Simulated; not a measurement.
**How much do the gradients of KAlH4 depend on the method?**

Cell: a Materials Project structure (computed, not necessarily an observed phase), atoms as given.

```cif
data_KAlH4
_symmetry_space_group_name_H-M 'Pnma'
_symmetry_Int_Tables_number 62
_cell_length_a 8.7681
_cell_length_b 5.7201
_cell_length_c 7.2713
_cell_angle_alpha 90.000
_cell_angle_beta 90.000
_cell_angle_gamma 90.000
loop_
_atom_site_label
_atom_site_type_symbol
_atom_site_symmetry_multiplicity
_atom_site_Wyckoff_symbol
_atom_site_fract_x
_atom_site_fract_y
_atom_site_fract_z
K K 4 c 0.8235 0.7500 0.8346
Al Al 4 c 0.5688 0.2500 0.8206
H9 H 8 d 0.9221 0.9794 0.1892
H17 H 4 c 0.7159 0.2500 0.9557
H21 H 4 c 0.0900 0.7500 0.4340
```

One atom of each set is listed.

First run. Level of theory: DFT, PBE, plane waves and PAW, scalar-relativistic, 420 eV cutoff, Γ-centred 3×5×4 k-points, Fermi–Dirac smearing 0.02 eV.

```tsv
site	V_zz (10²¹ V/m²)	η
K	-0.62	0.56
Al	-0.35	0.48
H9	0.89	0.04
H17	0.90	0.03
H21	1.02	0.00
```

Second run. The same atoms and settings, except that the functional is LDA.

**Question.** What does the second run give?

**Answer.** 

| site | V_zz | η | change of V_zz |
| --- | --- | --- | --- |
| K | -0.57 | 0.54 | +0.05 |
| Al | -0.36 | 0.45 | -0.01 |
| H9 | 0.88 | 0.04 | -0.01 |
| H17 | 0.89 | 0.03 | -0.01 |
| H21 | 1.01 | 0.00 | -0.01 |

The largest change of V_zz is on K, from -0.62 to -0.57. In per cent, |V_zz| changes by -9 on K, -1 on H (all sites that start above 0.5).

Timing: of two timed runs behind this (inputs of 24 atoms), the shorter took 25 s of wall time and the longer 28 s, on one thread of Arm Neoverse V2. Launch command: `dft run input.yaml --threads 1 --pin off --max-ram 2560MiB --backend cpu --events-out ev --progress --plain --runs-dir out`. The hosts were shared, so the times are rough. The program was a development build.
